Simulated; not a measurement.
Al2Ru under pressure

Method: DFT PBEsol, scalar-relativistic, plane waves, PAW. Plane waves to 420 eV; Γ-centred k mesh 18×18×18; Fermi-Dirac smearing of 0.15 eV. No spin polarisation. Phonons by linear response, acoustic sum rule imposed.

The cell, relaxed at this level:
```xyz
3
Lattice="-1.5624 1.5624 4.2063 1.5624 -1.5624 4.2063 1.5624 1.5624 -4.2063" Properties=species:S:1:pos:R:3 pbc="T T T"
Al    0.0000    0.0000    5.5433
Al    0.0000    0.0000    2.8692
Ru    0.0000    0.0000    0.0000
```

In a metal, frequencies and elastic constants depend on the k mesh and the smearing, soft modes and shear constants most.

Optical modes at Γ (cm⁻¹) at zero pressure: 250, 261, 330, 443.

Problem. Under hydrostatic pressure the same modes lie at 265, 274, 346, 459 cm⁻¹. What is the pressure, and how much has the cell shrunk?

Solution. 5 GPa; the volume is 2.6 % smaller.

Of two timed runs behind this (PBEsol phonon), the shorter took 4.3 min of wall time and the longer 4.9 min, on one thread of Arm Neoverse V2 or Intel Xeon Platinum 8259CL (Skylake/Cascade Lake). The hosts were shared with other jobs. The program was a development build.
